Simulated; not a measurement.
# Gd2BiO2 (I4/mmm): reference runs

Aim: a first look at Gd2BiO2 with PBE, on the cell as given.

Everything below comes from runs of the program. Logs are shortened: lines on timing, memory, paths and dates and some standing lists are left out, and cuts for length are marked.

### 1 The structure

Symmetry: I4/mmm, No. 139, tetragonal system. The conventional cell has a = 3.912 Å, b = 3.912 Å, c = 13.630 Å, α = 90.00°, β = 90.00°, γ = 90.00°. Bi (site symmetry 4/mmm) is surrounded by 8 Gd at 3.58 Å and 4 Bi at 3.91 Å and 8 O at 3.93 Å. Gd (site symmetry 4mm) has 4 O at 2.26 Å as nearest neighbours. O (site symmetry -4m2) has 4 Gd at 2.26 Å as nearest neighbours.

The cell is a database's computed one.

### 2 Single point, PBE, collinear spin, ferromagnetic start

File input.yaml:

```yaml
crystal:
  lattice:
    - [-1.95599604, 1.95599604, 6.81515531]
    - [1.95599604, -1.95599604, 6.81515531]
    - [1.95599604, 1.95599604, -6.81515531]
  atoms:
    - { symbol: Bi, position: [0.0, 0.0, 0.0] }
    - { symbol: Gd, position: [0.33363017, 0.33363017, 0.0], spin: 7.0 }
    - { symbol: Gd, position: [0.66636983, 0.66636983, 0.0], spin: 7.0 }
    - { symbol: O, position: [0.25, 0.75, 0.5] }
    - { symbol: O, position: [0.75, 0.25, 0.5] }
hamiltonian:
  xc: pbe
  pseudopotentials: { kind: paw }
magnetization:
  spin_polarized: true
kpoints:
  mp_grid: { grid: [10, 10, 10] }
scf:
  occupations: { method: fermi_dirac, width: 0.05 }
output:
  forces: true
  stress: true
  eigenvalues: true
```

Potentials or basis: built-in PAW.

Command:

```
dft run input.yaml --threads 2 --pin off --max-ram 5120MiB --backend cpu --events-out ev --progress --plain --runs-dir out
```

The program printed:

```text
Warning: RAYON_NUM_THREADS=2 ignored (pool sized by the plan → 2); use --threads N
basis.fft_grid_basis auto: the FFT boxes are laid along the combinations [[1, 0, 1], [0, 1, 1], [0, 0, 1]] of the cell's own vectors, 3.912, 3.912 and 7.355 Å long. The dense box has 27×27×50 points. Along the cell's own vectors, as sized, it would have 50×50×50, 3.43 times as many. Of the 16 symmetry operations that the crystal satisfies within crystal.symmetry.tolerance (time reversal apart; of a slab, those that keep its plane) the dense box along the cell's own vectors carries 16, and the one as laid loses 12 of those. basis.fft_grid_basis: typed keeps the cell's own vectors: state it where this run's energies or levels are differenced outside the engine with another run's, or held beside a run that keeps those vectors.
Engine: dft, aarch64-unknown-linux-gnu
Pseudopotentials: kind: paw
Pseudopotential: Bi, paw, valence charge 15, recommended cutoff 420 eV (normal), Bi.paw
Pseudopotential: Gd, paw, valence charge 18, recommended cutoff 420 eV (normal), Gd.paw
Pseudopotential: O, paw, valence charge 6, recommended cutoff 420 eV (normal), O.paw
Functional definition: PBE
  parameter kappa = 0.804
  parameter beta = 0.06672455060314922
  exchange = pbe_x(kappa = kappa, mu = beta*pi^2/3)
  correlation = pbe_c(beta = beta)
Crystal: 5 atoms, lattice volume = 104.297 Å³
Basis set: ecut = 420 eV, 2035 PW (Γ), FFT grids on a1+a3, a2+a3, a3, exchange–correlation on 54×54×100 points (8 copies of the dense FFT grid, shifted against one another)
Bands: 47, of which v1, the nominal top of the filled ones, is band 32 counted from 1 (31 counted from 0)
Symmetry: 16 space group operations
Space group: I4/mmm (ITA 139), of the structure as read, at distance tolerance 4.7e-5 Å
Magnetic group: BNS 139.531 (UNI 1191), of the structure as read, at distance tolerance 4.7e-5 Å
k-points: 102 of 1000
Non-local potential: Bi, projectors of the file, l = 0: 2, l = 1: 2, l = 2: 2, l = 3: 2
Non-local potential: Gd, projectors of the file, l = 0: 3, l = 1: 2, l = 2: 2, l = 3: 3
Non-local potential: O, projectors of the file, l = 0: 2, l = 1: 2, l = 2: 1
PAW form: soft (Blöchl's): semilocal exchange-correlation on the pseudo side does not see the compensation charge
PAW one-centre angular grid: Bi, 590 points (default); XC on 64 Gauss nodes
PAW one-centre angular grid: Gd, 590 points (default); XC on 64 Gauss nodes
PAW one-centre angular grid: O, 110 points (default); XC on 64 Gauss nodes
Initial density: superposition of atomic densities (chi_scale 0.1, normalization cell, long waves kept (reshape's long-wave potential 0.26 eV rms))
Starting moments: Σ|m| = 14 μB on 2 of 5 sites
Initial wavefunctions: pseudopotential atomic-orbital guess
Functional: x = pbe(κ = 0.804, μ = 0.2195149727645171), c = pbe(β = 0.06672455060314922)
SCF iter   1: F=—  HF=-32205.178585 eV  |F-HF|=—  |Δ(HF+E_count)|=         —  Δρ=4.42e-2 (↑4.42e-2 ↓3.32e-2)  dr2=6.19e0  dr2_m=2.44e-1  M=13.798 μB ∫|m|=13.799 μB  β_m=0.30  ethr=3.10e-3  ⟨swp⟩=5.6  Hψ=33230  notcnv=0
Mixer restart at iter 1: flushing history
preconditioner: auto → Kerker (q_TF=auto, 2.508 Å⁻¹)  [metal: Δε(μ)=0.005 eV  Ē_g=13.772 eV  σ=0.050 eV  W_gap=0.03  n_scr=32 (ndim 8)  ℏωp=27.9 eV  f_vac=0.000  D(μ)=3.27/eV (n_scr^D=24)]
spin=Collinear: Kerker preconditioning applied to the charge; magnetization (m = ρ↑ − ρ↓) channel mixes plain (no charge-response kernel on spin).
SCF iter   2: F=—  HF=-32204.103099 eV  |F-HF|=—  |Δ(HF+E_count)|=    1.08e0  Δρ=2.40e-2 (↑2.40e-2 ↓1.87e-2)  dr2=1.66e0  dr2_m=1.57e-1  M=13.826 μB ∫|m|=13.827 μB  β_m=0.42  ethr=3.10e-3  ⟨swp⟩=3.1  Hψ=18545  notcnv=0  defer=582
SCF iter   3: F=—  HF=-32203.832566 eV  |F-HF|=—  |Δ(HF+E_count)|=   2.71e-1  Δρ=1.22e-2 (↑1.09e-2 ↓1.22e-2)  dr2=3.10e-1  dr2_m=6.85e-2  M=13.881 μB ∫|m|=13.890 μB  β_m=0.65  ethr=2.63e-3  ⟨swp⟩=3.1  Hψ=14260  notcnv=0  defer=582
SCF iter   4: F=—  HF=-32204.053485 eV  |F-HF|=—  |Δ(HF+E_count)|=   2.21e-1  Δρ=7.25e-3 (↑2.35e-3 ↓7.25e-3)  dr2=1.03e-1  dr2_m=9.57e-3  M=13.951 μB ∫|m|=13.982 μB  β_m=0.82  ethr=4.93e-4  ⟨swp⟩=3.0  Hψ=20149  notcnv=0  defer=582
SCF iter   5: F=—  HF=-32204.150815 eV  |F-HF|=—  |Δ(HF+E_count)|=   9.73e-2  Δρ=2.48e-3 (↑1.76e-3 ↓2.48e-3)  dr2=3.28e-2  dr2_m=1.56e-3  M=13.962 μB ∫|m|=14.010 μB  β_m=0.86  ethr=1.63e-4  ⟨swp⟩=3.0  Hψ=22065  notcnv=0  defer=576
SCF iter   6: F=—  HF=-32204.142520 eV  |F-HF|=—  |Δ(HF+E_count)|=   8.30e-3  Δρ=1.49e-3 (↑1.49e-3 ↓1.26e-3)  dr2=2.22e-2  dr2_m=1.56e-4  M=13.963 μB ∫|m|=14.020 μB  β_m=0.78  ethr=5.21e-5  ⟨swp⟩=2.5  Hψ=17680  notcnv=0  defer=576
SCF iter   7: F=—  HF=-32204.140059 eV  |F-HF|=—  |Δ(HF+E_count)|=   2.46e-3  Δρ=6.18e-4 (↑6.18e-4 ↓5.93e-4)  dr2=8.98e-3  dr2_m=3.71e-6  M=13.960 μB ∫|m|=14.013 μB  β_m=0.89  ethr=3.52e-5  ⟨swp⟩=1.5  Hψ=11485  notcnv=0  defer=576
SCF iter   8: F=—  HF=-32204.138123 eV  |F-HF|=—  |Δ(HF+E_count)|=   1.94e-3  Δρ=3.29e-4 (↑2.82e-4 ↓3.29e-4)  dr2=1.81e-3  dr2_m=7.46e-6  M=13.958 μB ∫|m|=14.010 μB  β_m=0.91  ethr=1.43e-5  ⟨swp⟩=2.0  Hψ=10028  notcnv=0  defer=576
SCF iter   9: F=—  HF=-32204.137710 eV  |F-HF|=—  |Δ(HF+E_count)|=   4.13e-4  Δρ=1.02e-4 (↑1.02e-4 ↓8.84e-5)  dr2=8.58e-5  dr2_m=2.72e-6  M=13.958 μB ∫|m|=14.009 μB  β_m=0.96  ethr=2.87e-6  ⟨swp⟩=2.0  Hψ=11636  notcnv=0  defer=574
SCF iter  10: F=—  HF=-32204.137731 eV  |F-HF|=—  |Δ(HF+E_count)|=   2.06e-5  Δρ=4.39e-5 (↑3.24e-5 ↓4.39e-5)  dr2=7.63e-6  dr2_m=6.07e-8  M=13.958 μB ∫|m|=14.009 μB  β_m=0.92  ethr=1.36e-7  ⟨swp⟩=2.1  Hψ=13542  notcnv=0  defer=574
SCF iter  11: F=—  HF=-32204.137731 eV  |F-HF|=—  |Δ(HF+E_count)|=   4.21e-7  Δρ=1.33e-5 (↑1.33e-5 ↓1.28e-5)  dr2=7.37e-7  dr2_m=1.64e-8  M=13.957 μB ∫|m|=14.009 μB  β_m=0.95  ethr=1.21e-8  ⟨swp⟩=2.1  Hψ=14460  notcnv=0  defer=574
SCF iter  12: F=—  HF=-32204.137731 eV  |F-HF|=—  |Δ(HF+E_count)|=   2.12e-7  Δρ=8.48e-6 (↑8.48e-6 ↓8.47e-6)  dr2=3.32e-7  dr2_m=1.45e-9  M=13.957 μB ∫|m|=14.008 μB  β_m=0.89  ethr=1.17e-9  ⟨swp⟩=2.0  Hψ=16001  notcnv=0  defer=574
SCF iter  13: F=-32204.137731 eV  HF=-32204.137731 eV  |F-HF|=4.45e-9  |Δ(HF+E_count)|=   6.87e-8  Δρ=2.84e-6 (↑2.14e-6 ↓2.84e-6)  dr2=2.74e-8  dr2_m=1.64e-9  M=13.957 μB ∫|m|=14.008 μB  ethr=1.59e-10  ⟨swp⟩=11.0  Hψ=46539  notcnv=0
SCF 1 converged in 13 iterations: F = -32204.137731 eV  dr2 = 2.74e-8
SCF converged after 13 iterations
Magnetization: 13.9574 μB (38.4787 up, 24.5213 down)
Absolute magnetization: 14.0094 μB (∫|ρ↑−ρ↓|, with the PAW one-centre terms)
Spin contamination: 0.0514 ħ² per cell (⟨S²⟩ above its minimum at these occupations)
Per-site moments (μB) at R_I (Å): [(-0.020479813951638864, 1.4754692777387863), (6.7639325431473285, 0.9338643210287956), (6.763932543147328, 0.9338643210287956), (0.009573310391268066, 0.9338643210287956), (0.009573310391268347, 0.9338643210287956)]
Free energy (F): -32204.137731 eV
Harris-Foulkes:  -32204.137731 eV  (|F-HF|=4.45e-9)
Internal energy: -32204.131773 eV  (E = F + TS)
E sigma→0 (E₀):  -32204.134752 eV
Entropy (-TS):   -0.005958 eV (-1.192 meV/atom)
Fermi energy:    12.318908 eV
--- Per-component energies (eV) ---
  E_band       = -92.197990
  E_kinetic    = 1462.985648
  E_local      = -6784.154449  (includes V_loc(G=0)·N_el)
  E_nonlocal   = 1233.100938
  E_hartree    = 2702.080773
  E_xc         = -768.026464
  E_vxc        = -842.074520  (∫ρ·V_xc dr)
  E_paw        = -23879.186270  (= ΣΔE_a)
  E_vpaw       = -566.227641  (= ΣTr[D̂ρ^β])
  E_aug_tail   = 0.004432  (compensation charges beyond the density's cutoff)
  E_ewald      = -6170.936381
  E_smearing   = -0.005958  (= −TS)
  E_closure    = -0.000000  (closes the sum)
  Σ components = -32204.137731   (vs F -32204.137731, Δ=0.00e0)
--- Forces (eV/Å), atoms counted from 1 ---
  atom   1  Bi     0.00000000    -0.00000000     0.00000000
  atom   2  Gd    -0.00000000     0.00000000     0.03039711
  atom   3  Gd     0.00000000     0.00000000    -0.03039711
  atom   4  O      0.00000000     0.00000000    -0.00000000
  atom   5  O     -0.00000000     0.00000000     0.00000000
  max |Σ_I F_I| component: 1.73e-18 eV/Å
--- Stress (GPa, compression-positive) ---
        1.162743      -0.000000       0.000000
       -0.000000       1.162743      -0.000000
        0.000000      -0.000000       1.197703
  P = ⅓ Tr σ = 1.1744 GPa (11.744 kbar)
--- Band table (eV; the first three rows and the last of 204) ---
  k-point 0 ↑: bands = ["-32.6091", "-32.5453", "-10.9201", "-10.1548", "-10.1548", "-9.9366", "-9.9334", "-9.9061", "-9.8821", "-9.8821", "-9.8062", "-9.8062", "-9.7972", "-6.2151", "-5.7349", "1.4794", "6.2311", "6.8525", "6.8525", "7.0698", "7.5765", "7.5765", "7.9500", "7.9796", "7.9843", "7.9979", "7.9979", "8.0092", "8.0092", "8.0360", "8.0622", "8.0935", "8.0935", "8.1176", "9.4015", "9.4015", "11.0739", "13.1595", "13.1595", "14.2114", "14.7126", "15.2164", "15.6272", "15.7380", "16.7403", "16.8394", "17.5970"]
  k-point 1 ↑: bands = ["-32.6040", "-32.5463", "-10.9335", "-10.2710", "-10.1648", "-9.9490", "-9.9409", "-9.9345", "-9.8918", "-9.8895", "-9.8122", "-9.7940", "-9.7890", "-6.0711", "-5.6534", "1.5722", "6.3620", "6.8697", "6.9323", "7.0615", "7.5227", "7.6248", "7.9512", "7.9731", "7.9836", "7.9869", "8.0052", "8.0090", "8.0111", "8.0311", "8.0335", "8.1139", "8.1702", "8.1722", "9.1899", "9.4359", "11.1046", "12.1273", "12.5888", "14.6517", "15.2810", "15.5525", "15.6007", "15.7228", "16.5934", "17.3395", "17.3832"]
  k-point 2 ↑: bands = ["-32.5908", "-32.5488", "-10.9782", "-10.5475", "-10.1953", "-10.0069", "-9.9473", "-9.9407", "-9.9114", "-9.8984", "-9.8205", "-9.7886", "-9.7872", "-5.7319", "-5.4553", "1.8392", "6.5717", "7.0264", "7.0956", "7.1322", "7.3253", "7.6875", "7.9533", "7.9673", "7.9765", "7.9785", "7.9884", "8.0007", "8.0198", "8.0237", "8.0539", "8.2295", "8.3108", "8.3561", "8.7519", "9.5144", "11.0147", "11.0531", "11.5709", "14.6437", "15.4012", "15.4775", "15.6572", "16.4969", "16.6402", "17.1539", "17.4969"]
  k-point 101 ↓: bands = ["-29.5889", "-29.5020", "-9.9425", "-9.9109", "-9.8332", "-9.8332", "-9.8006", "-9.3660", "-8.0023", "-8.0023", "-7.7715", "-7.6618", "-7.6618", "-6.1856", "-4.9582", "1.4537", "6.8556", "7.1963", "7.1963", "7.3352", "8.9167", "8.9167", "9.7954", "12.7645", "12.7645", "13.0754", "13.0768", "13.0905", "13.1379", "13.2086", "13.2086", "13.2169", "13.2169", "13.2579", "13.3146", "13.4640", "13.4640", "13.6623", "13.6623", "14.5645", "15.8044", "16.1039", "16.8946", "17.1326", "17.8486", "18.2315", "18.2315"]
```

Run time: 54 s. Hardware: 2 threads of Arm Neoverse V1, shared host; peak memory 0.9 GiB.

Results:

* Free energy: -32204.1377 eV
* Pressure: 1.2 GPa
* Largest force: 0.030 eV/Å
* Band gap on the k mesh: none (metal or under the smearing width)
* Net moment: 13.96 μB per cell
* Absolute moment: 14.01 μB per cell
* Site moments: Bi -0.02; Gd +6.76; O +0.01 μB

Forces in eV/Å, atoms in the order of the input:
```
Bi   0.000  0.000  0.000
Gd   0.000  0.000  0.030
Gd   0.000  0.000 -0.030
O    0.000  0.000  0.000
O    0.000  0.000  0.000
```

Caveat: spin-orbit coupling is left out, which moves the levels of the heavy elements; without U or exact exchange the f levels are misplaced, which can shift volumes.
